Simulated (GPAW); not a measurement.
Runs of GPAW 26.7.0 on CuO (Tenorite). The structure is monoclinic, space group Cc (No. 9). The conventional cell has a = 4.689 Å, b = 3.427 Å, c = 5.132 Å, α = 90.00°, β = 99.65°, γ = 90.00°. Cu (site symmetry 1) is surrounded by 4 O at 1.91 to 2.02 Å. Around O (site symmetry 1) lie 4 Cu at 1.91 to 2.02 Å. 

```tsv
task	level	potentials or basis	k mesh	cutoff (eV)	maxiter	band path	band points	convergence	ranks	mesh quality	gap on the mesh (eV)	pressure (GPa)	V0 of scaled cells (Å³/atom)	B0 (GPa)	largest force (eV/Å)
band structure	PBEsol	PAW data sets generated in the run's folder for this functional, pw	6 × 6 × 4	800	150	GYFLI,I1ZF1,YX1,XGN,MG	60	-	-	coarse	-	-0.1	-	-	0.79
single point	r2SCAN	GPAW PAW data sets (gpaw-data 1.2.1), pw	8 × 8 × 4	600	120	-	-	default	-	not flagged	none	-3.0	-	-	0.78
equation of state	LDA	the program's PAW data sets (release 1.2.1) made for this functional, pw	6 × 6 × 4	800	150	-	-	-	4	coarse	-	-	(a)	205	-
equation of state	PBEsol	PAW data sets generated in the run's folder for this functional, pw	10 × 10 × 5	800	150	-	-	-	4	not flagged	-	-	10.20	183	-
single point	PBEsol	PAW data sets generated in the run's folder for this functional, pw	10 × 10 × 5	800	150	-	-	-	-	not flagged	none	-0.1	-	-	0.80
band structure	LDA	the program's PAW data sets (release 1.2.1) made for this functional, pw	6 × 6 × 4	800	150	GYFLI,I1ZF1,YX1,XGN,MG	60	-	-	coarse	-	(b)	-	-	0.79
```

Alike in all rows: no spin polarisation; cell as given; smearing fermi-dirac 0.05 eV.

Problem. Fill in the values left out.

Solution. (a) 9.78; (b) -8.0.

Caveats: some runs use coarse meshes; with this Cu data set, volumes or pressures lay over 1.5 % or 2 GPa off other programs in two to four cells of ten; the run has no spin polarisation; semilocal functionals often make such compounds metallic where correlation or magnetic order opens a gap, which also shifts bond lengths (some runs); the cell was scaled at fixed shape and fractional positions, which overstates the stiffness of a crystal with free parameters, most of all of layers and chains (some runs); the cutoff is short for stress and forces, so pressures can be off by a GPa or more (some runs); the PAW data sets were made with another functional, which shifts forces and pressure a little (some runs).

A k mesh can miss the band edges.

A gap of «none» marks a metal or a gap under the smearing width.

Not every run made on this cell is shown here.

Wall-clock times with 4 atoms in the input: PBEsol band structure, 77 s on one thread; LDA band structure, 2.3 min on one thread; LDA equation of state, 2.7 min on 4 MPI ranks; r2SCAN single point, 6 min on one thread; PBEsol single point, 6.5 min on one thread; PBEsol equation of state, 9.6 min on 4 MPI ranks. They ran on various Arm Neoverse and Intel Xeon processors. This isn't a like-for-like benchmark. The hosts were shared, so the times are rough.
